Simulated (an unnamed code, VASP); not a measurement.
**CdTe in VASP and in the unnamed code**

File INCAR:

```
SYSTEM = CdTe
  PREC = Accurate
  ENCUT = 520
  EDIFF = 1E-7
  ISMEAR = -1
  SIGMA = 0.05
  LREAL = .FALSE.
  LASPH = .TRUE.
  NELM = 80
  ALGO = Normal
  ISIF = 2
  LWAVE = .FALSE.
  LCHARG = .FALSE.
  GGA = PS
  NBANDS = 26
```

The input KPOINTS:

```
Automatic mesh
0
G
  7 7 4
  0 0 0
```

Contents of POSCAR:

```
CdTe
1.0
    4.6942381877      0.0000000000      0.0000000000
   -2.3471190938      4.0653295219      0.0000000000
    0.0000000000      0.0000000000      7.7024756551
Te Cd
2 2
Direct
    0.6666666667      0.3333333333      0.8746354400
    0.3333333333      0.6666666667      0.3746354400
    0.6666666667      0.3333333333      0.5003645600
    0.3333333333      0.6666666667      0.0003645600
```

input.yaml

```yaml
crystal:
  lattice:
    - [4.6942381877, 0.0, 0.0]
    - [-2.3471190938, 4.0653295219, 0.0]
    - [0.0, 0.0, 7.7024756551]
  atoms:
    - { symbol: Te, position: [0.6666666667, 0.3333333333, 0.87463544] }
    - { symbol: Te, position: [0.3333333333, 0.6666666667, 0.37463544] }
    - { symbol: Cd, position: [0.6666666667, 0.3333333333, 0.50036456] }
    - { symbol: Cd, position: [0.3333333333, 0.6666666667, 0.00036456] }
hamiltonian:
  xc: pbesol
  pseudopotentials: { kind: paw }
kpoints:
  mp_grid: { grid: [7, 7, 4] }
scf:
  occupations: { method: fermi_dirac, width: 0.05 }
output:
  forces: true
  stress: true
  eigenvalues: true
  write_density: true
  write_potential: true
  elf: true
  volumetric_format: npy
```

Change from the starting cell: volume scaled by 1.04.

Alike in both runs: task single point; functional PBEsol; k mesh 7 × 7 × 4; occupations fermi-dirac, width 0.05 eV; no spin polarisation.

|  | VASP | unnamed code |
| --- | --- | --- |
| version | VASP 6.6.1 | unnamed code |
| potentials or method | VASP PAW PBE potentials, release 64 (Te, Cd) | unnamed-code PAW |
| plane-wave cutoff (eV) | 520 | 420 |
| valence electrons in the cell | 36 | 72 |

```csv
,VASP,unnamed code,unnamed code less VASP
gap on the k mesh at the Fermi level (eV),0.47,0.47,0.000
least direct gap on the mesh (eV),0.47,0.47,0.000
pressure (GPa),-2.4,-2.5,-0.12
rms of the force components (eV/Å),0.006,0.006,+0.0004
```

Atom by atom the forces differ by 0.000 eV/Å (rms over components). The functional is the same, so the differences come from potentials, cutoffs and numerics. The two sets of potentials don't hold the same shells in valence.

Caveats: spin-orbit coupling is left out, which moves the levels of the heavy elements; the PAW data sets were made with another functional, which shifts forces and pressure a little (VASP); odd divisions of the mesh miss points on the zone boundary, where band edges often lie, so the gap on the mesh can be too wide (unnamed code); the PAW data sets come from PBE, with cores solved anew for the run's functional, which leaves a small shift of forces and pressure (unnamed code).

Cost of the runs:

|  | VASP | unnamed code |
| --- | --- | --- |
| wall time | not given | 13 s |
| run on | 1 core | 1 thread |
| processor | Intel Xeon Platinum 8259CL (Skylake/Cascade Lake) | Intel Xeon at 2.3 GHz |
| launch command | `mpirun -np 1 vasp_std > vasp.out` | `dft run input.yaml --threads 1 --pin off --max-ram 3584MiB --backend cpu --events-out ev --progress --plain --runs-dir out` |

Each time is that of a single run on a shared host, so it is rough. A run may also have computed things that aren't shown. The unnamed code was a development build. These times show the scale of the cost.
